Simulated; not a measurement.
VS: frozen-core PAW against all-electron methods

```
CELL_PARAMETERS angstrom
3.34000 0.00000 0.00000
-1.67000 2.89252 0.00000
0.00000 0.00000 5.78500
ATOMIC_POSITIONS crystal
V 0.00000 0.00000 0.00000
V 0.00000 0.00000 0.50000
S 0.33333 0.66667 0.25000
S 0.66667 0.33333 0.75000
```

Atoms are numbered in the order listed.

Conventional cell: a = 3.340 Å, b = 3.340 Å, c = 5.785 Å, α = 90.00°, β = 90.00°, γ = 120.00°. V (atom 1) has 6 S at 2.41 Å as nearest neighbours. S (atom 3) has 6 V at 2.41 Å as nearest neighbours.

The cell comes from COD entry 1010579, which wasn't checked; take it as a given geometry. It is an old determination, and later ones may differ.

Levels of theory: DFT, PBE, PAW with the program's default frozen-core files, scalar-relativistic; DFT, PBE, all-electron PAW with datasets made for the crystal, scalar-relativistic; DFT, PBE, all-electron LAPW, scalar-relativistic.

For PAW: a Γ-centred 13×13×7 k mesh, Fermi–Dirac smearing of 0.05 eV, cutoff 420 eV, spin-polarised from start moments V1 1.5, V2 1.5 μB (the moments died away, and the run ended non-magnetic). The crystal-made all-electron datasets (AE datasets) take a cutoff of 300 eV at this cell. LAPW targets a basis error of 1 meV/atom. The runs share mesh, smearing and spin set-up. Plane-wave (PAW) pressures include the program's estimate of the Pulay term.

Stress and pressure are positive in compression.

In a metal, gradients converge slowly with the k mesh: the values move by tens of per cent from one mesh to another, at times in sign, so only the comparison on one mesh counts.

Levels count from the Fermi level.

```tsv
quantity	PAW	AE datasets	LAPW
pressure (GPa)	-3.77	-3.77	-3.76
stress xx (GPa)	-9.03	-9.02	-9.01
stress zz (GPa)	6.74	6.73	6.74
highest filled level at H (eV)	-0.753	-0.753	-0.753
lowest empty level at H (eV)	0.275	0.275	0.275
highest filled level at L (eV)	-1.552	-1.552	-1.552
lowest empty level at L (eV)	0.732	0.731	0.731
highest filled level at K (eV)	-0.130	-0.130	-0.130
lowest empty level at K (eV)	0.044	0.043	0.043
field gradient Vzz at V1 (10²¹ V/m²)	-2.25	-2.18	–
```

PAW's pressure differs from the LAPW value by about 0.01 GPa or less.

Cost: 3 timed runs behind this (inputs of 4 atoms) took 84 s to 4 min of wall time each, on one thread (processor not recorded). The program was a development build.
